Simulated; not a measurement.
From three elastic constants to directional properties of ZrS

Computed with an electronic-structure code, DFT LDA, scalar-relativistic, plane waves, PAW. Plane waves to 420 eV; Γ-centred k mesh 14×14×14; Fermi-Dirac smearing of 0.15 eV. No spin polarisation.

Equilibrium structure at this level:
```
Zr S
1.0
     0.00000    2.56823    2.56823
     2.56823    0.00000    2.56823
     2.56823    2.56823    0.00000
Zr S
1 1
Direct
  0.00000 0.00000 0.00000
  0.50000 0.50000 0.50000
```

In a metal, frequencies and elastic constants depend on the k mesh and the smearing, soft modes and shear constants most. A semilocal functional can close a gap that the real compound has.

With ions relaxed, on the cubic axes: C11 = 369.4, C12 = 47.5, C44 = 27.4 GPa. The density is 6.043 g/cm³.

Problem. Is the crystal stable against strain, and how anisotropic is it?

Solution. Born's conditions hold: C11 + 2C12 = 464.4, C11 − C12 = 321.9 and C44 = 27.4 GPa are all positive. B = (C11 + 2C12)/3 = 154.8 GPa. The two shear moduli are C44 and C′ = (C11 − C12)/2 = 161.0 GPa, so Zener's ratio is A = C44/C′ = 0.17: the shear C44 is the soft one, as in NaCl, KCl, the halide perovskites and the bcc metals V, Nb, Cr and Mo. The Cauchy pressure C12 − C44 is 20.1 GPa; it would vanish for pair forces between atoms on inversion centres at zero pressure, and a positive value is usual with metallic or many-body binding.

Problem. Give the sound speeds along the three symmetry directions.

Solution. The Christoffel equation gives ρv² for each branch:
```tsv
direction	branch	ρv²	GPa	v (m/s)
[100]	L	C11	369.4	7819
[100]	T (×2)	C44	27.4	2129
[110]	L	(C11 + C12 + 2C44)/2	235.8	6247
[110]	T, u ∥ [001]	C44	27.4	2129
[110]	T, u ∥ [1-10]	(C11 − C12)/2	161.0	5161
[111]	L	(C11 + 2C12 + 4C44)/3	191.3	5627
[111]	T (×2)	(C11 − C12 + C44)/3	116.4	4390
```

Problem. How does Young's modulus depend on direction?

Solution. Inverting gives S11 = 2.789, S12 = -0.318, S44 = 36.510 TPa⁻¹. Along a unit vector (l, m, n), 1/E = S11 − 2(S11 − S12 − S44/2)(l²m² + m²n² + n²l²), where the last bracket is 0, 1/4 and 1/3 for [100], [110] and [111]: E = 359, 96 and 78 GPa. With A < 1 the cube edge is stiffest. For a film on (001), the biaxial modulus is C11 + C12 − 2C12²/C11 = 405 GPa and the normal strain is −2C12/C11 = -0.26 times the in-plane one.

Rocksalt ZrS resists stretching along the cube axes far more than it resists a change in the angles between them. Straight Zr–S–Zr chains run along these axes, where S 3p and Zr 4d eg orbitals overlap head-on in σ bonds. Strains that change the bond lengths therefore cost much energy, which keeps C11 and C′ high. The C44 shear leaves these lengths unchanged to first order and mainly bends right angles, against weaker π overlap.

Band filling probably softens it further. ZrS has more valence electrons than ZrC or ZrN, and the extra ones enter Zr t2g states, whose metal–metal overlap can gain energy under this shear. The positive Cauchy pressure fits this picture: it reflects a small C44 rather than a large C12, so it is weak evidence for ductility.

The elastic constants support stability against small homogeneous strains only; they don't exclude soft phonons at finite wavevector or a lower-energy structure such as the WC type.

Wall times: LDA phonon run, 16 s; LDA elastic-constant run (2 atoms), 34 s. They ran on one thread of Intel Xeon 6975P-C (Granite Rapids). Launch command: `dft run input.yaml --threads 1 --pin off --max-ram 3072MiB --backend cpu --events-out ev --progress --plain --runs-dir out`. This isn't a like-for-like benchmark. The hosts were shared, and the program was a development build.
